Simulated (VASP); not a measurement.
# AlPt (Pm-3m) in VASP: further runs

One crystal, AlPt, is run at these levels: r2SCAN; tasks: single point.

Everything below comes from runs of VASP 6.6.1. Logs are shortened: lines on timing, memory, paths and dates and some standing lists are left out, and cuts for length are marked.

### 1 The crystal as given

It takes space group Pm-3m (No. 221, cubic). The conventional cell has a = 3.092 Å, b = 3.092 Å, c = 3.092 Å, α = 90.00°, β = 90.00°, γ = 90.00°. Around Al (site symmetry m-3m) lie 8 Pt at 2.68 Å. Around Pt (site symmetry m-3m) lie 8 Al at 2.68 Å.

Measurements of this composition are mostly on another form, of space group No. 198.

### 2 Single point, r2SCAN

Input file POSCAR:

```
AlPt
1.0
    3.0915460000      0.0000000000      0.0000000000
    0.0000000000      3.0915460000      0.0000000000
    0.0000000000      0.0000000000      3.0915460000
Al Pt
1 1
Direct
    0.0000000000      0.0000000000      0.0000000000
    0.5000000000      0.5000000000      0.5000000000
```

Input file INCAR.step1:

```
PREC = Accurate
ENCUT = 520
ISMEAR = 1
SIGMA = 0.1
LREAL = False
LASPH = True
NELM = 100
NBANDS = 14
GGA = PE
ALGO = Normal
EDIFF = 1E-4
LWAVE = True
LCHARG = False
```

Input file INCAR.step2:

```
PREC = Accurate
ENCUT = 520
EDIFF = 1E-6
ISMEAR = 1
SIGMA = 0.1
LREAL = False
LASPH = True
NELM = 100
ALGO = Normal
ISIF = 2
LWAVE = False
LCHARG = False
METAGGA = R2SCAN
LMIXTAU = True
NBANDS = 14
ISTART = 1
```

Input file KPOINTS:

```
regular mesh
0
Gamma
  7 7 7
```

Potentials or basis: VASP PAW PBE potentials, release 64 (Al, Pt).

Command:

```
$ cat potpaw_PBE.64/Al/POTCAR potpaw_PBE.64/Pt/POTCAR > POTCAR
$ cp INCAR.step1 INCAR
$ mpirun -np 1 vasp_std > vasp.out
$ cp INCAR.step2 INCAR
$ mpirun -np 1 vasp_std > vasp.out
```

OUTCAR:

```text
PREC = Accurate
   ENCUT = 520
   EDIFF = 1E-6
   ISMEAR = 1
   LREAL = False
   LASPH = True
   NELM = 100
   ISIF = 2
   METAGGA = R2SCAN
   ISTART = 1

 ion  position               nearest neighbor table
   1  0.000  0.000  0.000-   2 2.68   2 2.68   2 2.68   2 2.68   2 2.68   2 2.68   2 2.68   2 2.68

   2  0.500  0.500  0.500-   1 2.68   1 2.68   1 2.68   1 2.68   1 2.68   1 2.68   1 2.68   1 2.68

  LATTYP: Found a simple cubic cell.
 ALAT       =     3.0915460000

  Lattice vectors:

 A1 = (   3.0915460000,   0.0000000000,   0.0000000000)
 A2 = (   0.0000000000,   3.0915460000,   0.0000000000)
 A3 = (   0.0000000000,   0.0000000000,   3.0915460000)

Analysis of symmetry for initial positions (statically):
=====================================================================
 Subroutine PRICEL returns:
 Original cell was already a primitive cell.

 Routine SETGRP: Setting up the symmetry group for a
 simple cubic supercell.

 Subroutine GETGRP returns: Found 48 space group operations
 (whereof 48 operations were pure point group operations)
 out of a pool of 48 trial point group operations.

The static configuration has the point symmetry O_h .

Analysis of symmetry for dynamics (positions and initial velocities):
=====================================================================
 Subroutine PRICEL returns:
 Original cell was already a primitive cell.

 Routine SETGRP: Setting up the symmetry group for a
 simple cubic supercell.

 Subroutine GETGRP returns: Found 48 space group operations
 (whereof 48 operations were pure point group operations)
 out of a pool of 48 trial point group operations.

The dynamic configuration has the point symmetry O_h .

 Subroutine INISYM returns: Found 48 space group operations
 (whereof 48 operations are pure point group operations),
 and found     1 'primitive' translations

----------------------------------------------------------------------------------------

                                     Primitive cell

  volume of cell :      29.5479

  direct lattice vectors                    reciprocal lattice vectors
     3.091546000  0.000000000  0.000000000     0.323462759  0.000000000  0.000000000
     0.000000000  3.091546000  0.000000000     0.000000000  0.323462759  0.000000000
     0.000000000  0.000000000  3.091546000     0.000000000  0.000000000  0.323462759

  length of vectors
     3.091546000  3.091546000  3.091546000     0.323462759  0.323462759  0.323462759

[... 85 lines left out ...]
   PSTRESS=    0.0 pullay stress
   NELECT =      13.0000    total number of electrons
   NUPDOWN=      -1.0000    fix difference up-down
   EMIN   =  10.00;   EMAX   =-10.00  energy-range for DOS
   EFERMI =   0.00;   METHOD = LEGACY
   ISMEAR =     1;   SIGMA  =   0.10  broadening in eV -4-tet -1-fermi 0-gaus
   EFERMI_NEDOS =   21; number of points for ismear=-14 and -15
   IALGO  =     38    algorithm
   IMIX   =      4    mixing-type and parameters
     AMIX     =   0.40;   BMIX     =  1.00
     AMIX_MAG =   1.60;   BMIX_MAG =  1.00
  volume/ion in A,a.u.               =      14.77        99.70
  Fermi-wavevector in a.u.,A,eV,Ry     =   1.245127  2.352948 21.093665  1.550341
  Thomas-Fermi vector in A             =   2.379363
   LORBIT       =      0    0 simple, 1 ext, 2 COOP (PROOUT), +10 PAW based schemes
   METAGGA = R2SCAN    functional components
   LHFCALC =     F    Hartree Fock is set to
   AEXX    =    0.0000 exact exchange contribution
   IVDW    =     0    specifies the selected vdW correction
   LEPSILON=     F    determine dielectric tensor
   LRPA    =     F    only Hartree local field effects (RPA)
 non-spin polarized calculation
 Methfessel and Paxton  Order N= 1 SIGMA  =   0.10
  energy-cutoff  :      520.00
  volume of cell :       29.55
 maximum number of plane-waves:       812
 NGX is ok and might be reduce to    24
   NGX = 11   NGY = 11   NGZ = 11

 number of electron      12.9999997 magnetization

 Free energy of the ion-electron system (eV)
  ---------------------------------------------------
  ext. energy  EPLUGINS =         0.00000000
  ---------------------------------------------------
  free energy    TOTEN  =       -60.24011957 eV

  energy without entropy =      -60.23987560  energy(sigma->0) =      -60.24003824

 E-fermi :  10.9198     XC(G=0): -13.1291

 val. band max:       10.6437475640   @ k =   0.2857   0.0000   0.0000
 cond. band min:      10.9615093791   @ k =   0.4286   0.2857   0.2857
 fundamental gap:      0.3177618151
 Fermi energy:        10.9197778251

 k-point     1 :       0.0000    0.0000    0.0000
  band No.  band energies     occupation
      1      -1.4938      2.00000
      2       4.7974      2.00000
      3       4.7974      2.00000
      4       7.8919      2.00000
      5       7.8919      2.00000
      6       7.8919      2.00000
      7      14.8155      0.00000
      8      14.8155      0.00000
      9      14.8155      0.00000
     10      20.0745      0.00000
     11      20.0745      0.00000
     12      21.2633      0.00000
     13      29.3706      0.00000
     14      29.3706      0.00000
[... 309 lines left out ...]
      1       3.7475      2.00000
      2       4.0529      2.00000
      3       4.0529      2.00000
      4       8.7366      2.00000
      5       8.7366      2.00000
      6      10.4579      2.00000
      7      12.2924     -0.00000
      8      12.8595     -0.00000
      9      12.8595     -0.00000
     10      16.3902      0.00000
     11      17.3476      0.00000
     12      17.3476      0.00000
     13      18.9910      0.00000
     14      33.6561      0.00000

------------------------ aborting loop because EDIFF is reached ----------------------------------------

  FORCE on cell =-STRESS in cart. coord.  units (eV):
  Direction    XX          YY          ZZ          XY          YZ          ZX
  --------------------------------------------------------------------------------------
  -------------------------------------------------------------------------------------
  Total       -0.9499642     -0.9499642     -0.9499642      0.0000000      0.0000000      0.0000000
  in kB      -51.5098961    -51.5098961    -51.5098961      0.0000000      0.0000000      0.0000000
  external PRESSURE =     -51.5098961 kB  Pullay stress =       0.0000000 kB

 VOLUME and BASIS-vectors are now :
 -----------------------------------------------------------------------------
  energy-cutoff  :      520.00
  volume of cell :       29.55
      direct lattice vectors                 reciprocal lattice vectors
     3.091546000  0.000000000  0.000000000     0.323462759  0.000000000  0.000000000
     0.000000000  3.091546000  0.000000000     0.000000000  0.323462759  0.000000000
     0.000000000  0.000000000  3.091546000     0.000000000  0.000000000  0.323462759

 POSITION                                       TOTAL-FORCE (eV/Angst)
 -----------------------------------------------------------------------------------
      0.00000      0.00000      0.00000         0.000000      0.000000      0.000000
      1.54577      1.54577      1.54577         0.000000      0.000000      0.000000
 -----------------------------------------------------------------------------------
    total drift:                                0.000000     -0.000000     -0.000000

  FREE ENERGIE OF THE ION-ELECTRON SYSTEM (eV)
  ---------------------------------------------------
  free  energy   TOTEN  =       -60.2401195654 eV

  energy  without entropy=      -60.2398756019  energy(sigma->0) =      -60.24003824
```

OSZICAR.step1:

```text
N       E                     dE             d eps       ncg     rms          rms(c)
DAV:   1     0.442870056968E+02    0.44287E+02   -0.56186E+03   568   0.776E+02
DAV:   2    -0.109887425255E+02   -0.55276E+02   -0.50296E+02   698   0.164E+02
DAV:   3    -0.122158815542E+02   -0.12271E+01   -0.12240E+01   686   0.229E+01
DAV:   4    -0.122225255054E+02   -0.66440E-02   -0.66435E-02   710   0.205E+00
DAV:   5    -0.122226019423E+02   -0.76437E-04   -0.76436E-04   692   0.223E-01    0.101E+01
DAV:   6    -0.117787769718E+02    0.44382E+00   -0.19344E+00   614   0.995E+00    0.396E+00
DAV:   7    -0.117312485400E+02    0.47528E-01   -0.58170E-02   608   0.178E+00    0.237E+00
DAV:   8    -0.117118240841E+02    0.19424E-01   -0.16677E-02   686   0.931E-01    0.248E-01
DAV:   9    -0.117117799418E+02    0.44142E-04   -0.39583E-04   662   0.133E-01
   1 F= -.11711780E+02 E0= -.11711628E+02  d E =-.456478E-03
```

Wall time 14 s (1 thread of Intel Xeon 6975P-C (Granite Rapids), shared host); peak memory 0.14 GiB.

What came out:

```
Free energy            : -60.2401 eV
Pressure               : -5.2 GPa
Band gap on the k mesh : none (metal or under the smearing width)
```

Caveat: the PAW data sets were made with another functional, which shifts forces and pressure a little.

### 3 Single point, r2SCAN

Input file POSCAR:

```
AlPt
1.0
    3.0915460000      0.0000000000      0.0000000000
    0.0000000000      3.0915460000      0.0000000000
    0.0000000000      0.0000000000     21.7288650000
Al Pt
3 3
Direct
    0.0000000000      0.0000000000      0.3221521235
    0.0000000000      0.0000000000      0.4644304247
    0.0000000000      0.0000000000      0.6067087259
    0.5000000000      0.5000000000      0.3932912741
    0.5000000000      0.5000000000      0.5355695753
    0.5000000000      0.5000000000      0.6778478765
```

Input file INCAR.step1:

```
SYSTEM = AlPt
PREC = Accurate
ENCUT = 520
ISMEAR = 1
SIGMA = 0.1
LREAL = .False.
LASPH = .True.
NELM = 100
LDIPOL = .True.
IDIPOL = 3
DIPOL = 0.5 0.5 0.500
NBANDS = 28
GGA = PE
ALGO = Normal
EDIFF = 1E-4
LWAVE = .True.
LCHARG = .False.
```

Input file INCAR.step2:

```
SYSTEM = AlPt
PREC = Accurate
ENCUT = 520
EDIFF = 1E-7
ISMEAR = 1
SIGMA = 0.1
LREAL = .False.
LASPH = .True.
NELM = 100
ALGO = Normal
ISIF = 2
LWAVE = .False.
LCHARG = .False.
LDIPOL = .True.
IDIPOL = 3
DIPOL = 0.5 0.5 0.500
METAGGA = R2SCAN
LMIXTAU = .True.
NBANDS = 28
ISTART = 1
```

Input file KPOINTS:

```
regular mesh
0
Gamma
  6 6 1
  0 0 0
```

Potentials or basis: VASP PAW PBE potentials, release 64 (Al, Pt).

Command:

```
$ cat potpaw_PBE.64/Al/POTCAR potpaw_PBE.64/Pt/POTCAR > POTCAR
$ cp INCAR.step1 INCAR
$ mpirun -np 1 vasp_std > vasp.out
$ cp INCAR.step2 INCAR
$ mpirun -np 1 vasp_std > vasp.out
```

Run time: 3.9 min. Hardware: 1 thread of Intel Xeon 6975P-C (Granite Rapids), shared host; peak memory 0.35 GiB.

Results (log left out):

```yaml
Free_energy: -177.8538 eV
Largest_force: 1.523 eV/Å
Band_gap_on_the_k_mesh: none (metal or under the smearing width)
```

Forces on the atoms (eV/Å):
```
Al   0.000  0.000  0.407
Al   0.000  0.000  0.206
Al   0.000  0.000  1.523
Pt   0.000  0.000 -0.343
Pt   0.000  0.000 -0.381
Pt   0.000  0.000 -1.413
```

Levels at points of the mesh, in eV from the Fermi level:
| k point | band 16 | band 17 | band 18 | band 19 | band 20 | band 21 | band 22 | band 23 |
| --- | --- | --- | --- | --- | --- | --- | --- | --- |
| (0.00, 0.00, 0.00) | -1.83 | -1.83 | -1.22 | -1.19 | -0.92 | 0.97 | 3.15 | 4.52 |
| (0.50, 0.00, 0.00) | -2.36 | -1.60 | -1.25 | -1.10 | -0.84 | -0.36 | -0.35 | 1.67 |
| (0.50, 0.50, 0.00) | -1.47 | -0.18 | -0.06 | -0.06 | 0.89 | 1.04 | 1.76 | 2.29 |

Caveat: the PAW data sets were made with another functional, which shifts forces and pressure a little. The run has no spin-orbit coupling, so splittings on Pt are missing.
